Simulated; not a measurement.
Crystal: YNiC2.

```xyz
4
Lattice="3.6105 0.0000 0.0000 0.0000 2.2428 2.9912 0.0000 -2.2428 2.9912" Properties=species:S:1:pos:R:3 pbc="T T T"
Y     0.0000    0.0000    0.0188
Ni    1.8053    0.0000    3.6698
C     1.8053   -0.6846    1.8140
C     1.8053    0.6846    1.8140
```

The cell is a database's computed one.

```yaml
Program: an electronic-structure code
Task: relaxation of cell and atoms
Functional: PBEsol
Dispersion: D4
Potentials_or_basis: built-in PAW
Cutoff: "420 eV (not typed: the program's choice for these potentials)"
k_mesh: 7 × 8 × 8
Occupations: fermi-dirac, width 0.05 eV
Spin: collinear spin, ferromagnetic start
Starting_moments: "[0.0, 1.0, 0.0, 0.0] μB"
```

At the start: volume 12.11 Å³/atom.

Q: Where does the relaxation end?

A: It ends after 8 steps and the volume is 11.64 Å³/atom (-3.9 %); space group Amm2 (No. 38, to 0.05 Å); moment 0.00 μB per cell.

Step by step:
```csv
step,energy change (eV),largest force (eV/Å),volume (Å³)
1,0.0000,0.1784,48.44
2,-0.0198,0.1545,45.64
3,-0.0402,0.0914,46.67
4,-0.0407,0.0537,46.60
5,-0.0408,0.0075,46.58
6,-0.0385,0.0073,46.58
7,-0.0385,0.0014,46.56
8,-0.0385,0.0015,46.56
```

Final structure:
```yaml
crystal:
  lattice:
    - [3.52582, 0.00000, 0.00000]
    - [0.00000, 2.23476, 2.95481]
    - [0.00000, -2.23476, 2.95481]
  atoms:
    - { symbol: Y, position: [0.00000, 0.00344, 0.00344] }
    - { symbol: Ni, position: [0.50000, 0.61337, 0.61337] }
    - { symbol: C, position: [0.50000, 0.14949, 0.45670] }
    - { symbol: C, position: [0.50000, 0.45670, 0.14949] }
```

Caveat: the plane-wave basis is chosen anew once the cell has moved, so the energies of steps on either side of that aren't comparable; the PAW data sets come from PBE, with cores solved anew for the run's functional, which leaves a small shift of forces and pressure; the starting moments weren't kept.

Time and hardware: the PBEsol+D4 cell relaxation behind this (4 atoms in its input) took 93 s (wall time) on 2 threads of Arm Neoverse V1, with a peak memory of 0.5 GiB. Launch command: `dft run input.yaml --threads 2 --pin off --max-ram 5632MiB --backend cpu --events-out ev --progress --plain --runs-dir out`. The host was shared, and the program was a development build.
